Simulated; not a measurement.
Space group Ama2 (No. 40). a = 8.291 Å, b = 8.793 Å, c = 4.977 Å, α = 90.00°, β = 90.00°, γ = 90.00°
| atom | site | symmetry | x | y | z |
| --- | --- | --- | --- | --- | --- |
| Si | 8c | 1 | 0.9373 | 0.3355 | 0.9955 |
| O | 4a | ..2 | 0.0000 | 0.0000 | 0.3969 |
| O | 8c | 1 | 0.5421 | 0.2161 | 0.7524 |
| O | 4b | m.. | 0.2500 | 0.1572 | 0.5803 |

Equation of state of this SiO2 structure (not necessarily the ground state), with shape and atoms relaxed at each volume where symmetry leaves them free. Method: DFT r2SCAN, scalar-relativistic, plane waves, PAW.

Settings: cutoff 500 eV, Γ-centred mesh 4×6×6 on the computed 12-atom cell, Gaussian smearing of 0.02 eV; no spin polarisation.

| V (Å³/atom) | E − E(largest V) (meV/atom) | P (GPa) | gap on mesh (eV) |
| --- | --- | --- | --- |
| 14.214 | 0.78 | 1.72 | 6.60 |
| 14.667 | -2.79 | 0.81 | 6.50 |
| 15.121 | -3.92 | 0.00 | 6.41 |
| 15.574 | -2.91 | -0.71 | 6.32 |
| 16.028 | 0.00 | -1.36 | 6.23 |

Task: Fit a third-order Birch–Murnaghan equation to E(V).

Result: V0 = 15.12 Å³/atom, B0 = 25 GPa, B0' = 3.1.

The gaps are read on the mesh, which can miss the band edges, so they can be too wide.

This form isn't the usual stable structure of the compound.

Wall times with 12 atoms in the input, where recorded: r2SCAN cell relaxation, 1.8 min on 2 threads of Intel Xeon Platinum 8375C (Ice Lake); r2SCAN fixed-volume relaxation (4 runs), 2.5 to 3.1 min each on 2 threads of Arm Neoverse V1. This isn't a like-for-like benchmark. The hosts were shared with other jobs. The program was a development build.
